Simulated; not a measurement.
ScB2: pressure against volume

ScB2, P6/mmm, a = 3.126 Å, c = 3.484 Å. The structure is a COD entry; whether it is the stable form wasn't checked. The program: PBEsol, PAW, 420 eV, Γ-centred 18×18×12 mesh on 3 atoms, Gaussian smearing 0.10 eV; no spin polarisation. Shape and atoms are relaxed at each volume; pressure is positive in compression.

```tsv
V (Å³/atom)	P (GPa)
8.648	?
8.943	22.47
9.238	13.86
9.532	6.43
9.827	0.00
10.122	-5.56
10.417	-10.37
10.810	-15.79
```

**Question.** Take V0 = 9.827 Å³/atom, fit the third-order Birch–Murnaghan form to the other rows, and predict the missing pressure.

**Answer.** With the Eulerian strain f = ½[(V0/V)^(2/3) − 1] and y = P/[3f(1 + 2f)^(5/2)], the form is the line y = B0 + 1.5 B0 (B0′ − 4) f. Rows (f, y): 0.03243, 197.4; 0.02103, 198.2; 0.01026, 198.6; -0.00976, 199.5; -0.01906, 199.9; -0.03079, 200.4. Means f = 0.0006850, y = 199.00; Σ(Δf)² = 0.003003, ΣΔfΔy = -0.1380; the slope is their ratio. y = 199.0 − 45.94 f GPa, so B0 = 199.0 GPa and B0′ = 4 + 2 × (-45.94)/(3 × 199.0) = 3.85. At V = 8.648, f = 0.04447, y = 196.96 and P = 32.51 GPa. The run gave 32.45 GPa, so the fit is 0.06 GPa too high, a small miss on the scale of the series.

Wall time of the runs with 3 atoms in the input, where recorded: PBEsol fixed-volume relaxation (7 runs), 19 to 56 s each; PBEsol cell relaxation, 96 s. They ran on one thread of AMD EPYC 7571 or Arm Neoverse V1. The times give a sense of scale, and aren't a controlled comparison. The hosts were shared with other jobs. The program was a development build.
